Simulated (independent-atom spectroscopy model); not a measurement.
Microprobe k-ratios of K₂HS₂NO₆

Material: K₂HS₂NO₆, density 2.347 g/cm³ (from a DFT-relaxed cell). Simulated microprobe data: single-scattering Monte Carlo (8000 tracks, Dirac elastic cross sections, Joy-Luo stopping), k-ratios against notional pure-element standards, absorption on the way out, no fluorescence or Coster-Kronig feeding. H to Be give no line. Absorption of lines under 1 keV comes from tables that are poor there, so their k-ratios are uncertain by tens of per cent; lines near an edge of the matrix are ill-defined too.

Input settings:

```yaml
task: "epma"
elements: ["K", "H", "S", "N", "O"]
counts: [2, 1, 2, 1, 6]
density: 2.347   # g/cm^3
beam_energy: 20.0   # keV
take_off_angle: 40   # deg
```

Beam 20 keV at normal incidence, take-off angle 40°.

```
line  mass share (%)  k-ratio  k / mass fraction  escaping fraction  mean depth (nm)
K Kα            30.9    0.260               0.84               0.85             1200
S Kα            25.3    0.229               0.90               0.84             1300
N Kα             5.5  0.00579               0.10               0.04             1400
O Kα            37.9   0.0623               0.16               0.08             1400
```

Run: 0.65 s of CPU time on 1 thread of Intel(R) Xeon(R) Processor @ 2.60GHz (shared host), peak memory 0.87 GiB. The time includes the standards where they had not yet been cached.
